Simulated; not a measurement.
Input and command of a calculation (plane waves; scalar-relativistic PAW potentials unless the input names others):

```yaml
crystal:
  lattice:
    - [1.679506427, 0.9696634877, 13.2926753727]
    - [-1.679506427, 0.9696634877, 13.2926753727]
    - [0.0, -1.9393269755, 13.2926753727]
  atoms:
    - { symbol: TAx, position: [0.0835516559, 0.0835516559, 0.0835516559] }
    - { symbol: Ta, position: [0.9166762821, 0.9166762821, 0.9166762821] }
    - { symbol: S, position: [0.378279785, 0.378279785, 0.378279785] }
    - { symbol: S, position: [0.5443255561, 0.5443255561, 0.5443255561] }
    - { symbol: S, position: [0.7888264595, 0.7888264595, 0.7888264595] }
    - { symbol: S, position: [0.6223412614, 0.6223412614, 0.6223412614] }
basis:
  ecutwfc: 420
kpoints:
  mp_grid: { grid: [12, 12, 12] }
hamiltonian:
  xc: pbe
scf:
  occupations: { method: gaussian, width: 0.1 }
  max_iter: 100
output:
  forces: true
  eigenvalues: true
  stress: true
```

```bash
dft run input.yaml --threads 1 --pin off --max-ram 2560MiB --backend cpu --events-out ev --progress --plain --runs-dir out
```

Question: What will the program do with this input?

Answer: The program refuses it, because of an unknown element (crystal.atoms[0].symbol: "Ta" → "TAx"). With the sound run's settings it is accepted.

Abridged log:
```
Error: YAML parse error: error: line 7 column 17: `TAx` is not an element symbol (H … Og, case-exact)
 --> <input>:7:17
  |
5 |     - [0.0, -1.9393269755, 13.2926753727]
6 |   atoms:
7 |     - { symbol: TAx, position: [0.0835516559, 0.0835516559, 0.0835516559] }
  |                 ^ `TAx` is not an element symbol (H … Og, case-exact)
8 |     - { symbol: Ta, position: [0.9166762821, 0.9166762821, 0.9166762821] }
9 |     - { symbol: S, position: [0.378279785, 0.378279785, 0.378279785] }
  |
```